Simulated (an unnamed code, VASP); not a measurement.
## Two plane-wave programs on MgF2

File INCAR:

```
ALGO = Normal ; EDIFF = 1E-7
ENCUT = 520 ; GGA = PE
ISIF = 2 ; ISMEAR = -1
LASPH = T ; LCHARG = F
LREAL = F ; LWAVE = F
NBANDS = 15 ; NELM = 100
PREC = Accurate ; SIGMA = 0.05
```

KPOINTS

```
k-points
0
Gamma
  8 10 10
```

The input POSCAR:

```
MgF2
1.0
    3.2010002322      0.0000000000      0.0000000000
    0.0000000000      1.3962296889      3.4483879383
    0.0000000000     -1.3962296889      3.4483879383
Mg F
1 2
Direct
    0.5000000000      0.9871180000      0.9871180000
    0.5000000000      0.7001215000      0.7001215000
    0.0000000000      0.4377610000      0.4377610000
```

The input input.yaml:

```yaml
crystal:
  lattice:
    - [3.2010002322, 0.0, 0.0]
    - [0.0, 1.3962296889, 3.4483879383]
    - [0.0, -1.3962296889, 3.4483879383]
  atoms:
    - { symbol: Mg, position: [0.5, 0.987118, 0.987118] }
    - { symbol: F, position: [0.5, 0.7001215, 0.7001215] }
    - { symbol: F, position: [0.0, 0.437761, 0.437761] }
hamiltonian:
  xc: pbe
  pseudopotentials: { kind: paw }
kpoints:
  mp_grid: { grid: [8, 10, 10] }
scf:
  occupations: { method: fermi_dirac, width: 0.05 }
output:
  forces: true
  stress: true
  eigenvalues: true
  write_density: true
  write_potential: true
  elf: true
  volumetric_format: npy
```

Change from the starting cell: volume scaled by 0.96.

Alike in both runs: task single point; functional PBE; k mesh 8 × 10 × 10; occupations fermi-dirac, width 0.05 eV; no spin polarisation.

|  | VASP | unnamed code |
| --- | --- | --- |
| version | VASP 6.6.1 | unnamed code |
| potentials or method | VASP PAW PBE potentials, release 64 (Mg, F) | unnamed-code PAW |
| plane-wave cutoff (eV) | 520 | 420 |
| valence electrons in the cell | 16 | 24 |

The unnamed code gave:

```
gap on the k mesh at the Fermi level (eV)       : 5.91
least direct gap on the mesh (eV)               : 6.48
pressure (GPa)                                  : 4.6
largest component of the traceless stress (GPa) : 0.87
rms of the force components (eV/Å)              : 0.057
```

Task: What did VASP give for the same quantities?

Result: gap on the k mesh at the Fermi level (eV): 5.86; least direct gap on the mesh (eV): 6.43; pressure (GPa): 3.7; largest component of the traceless stress (GPa): 0.83; rms of the force components (eV/Å): 0.052.

Atom by atom the forces differ by 0.006 eV/Å (rms over components). The two sets of potentials don't hold the same shells in valence.

Caveats: the pressure holds a Pulay correction of +0.7 GPa for the finite cutoff (unnamed code). A k mesh can miss the band edges.

Run times:

- unnamed code: 4.9 s of wall time on 2 threads of an Arm Neoverse V1, started by `dft run input.yaml --threads 2 --pin off --max-ram 5120MiB --backend cpu --events-out ev --progress --plain --runs-dir out`.

Each time is that of a single run on a shared host, so it is rough. A time includes anything else that the run computed. The unnamed code was a development build.
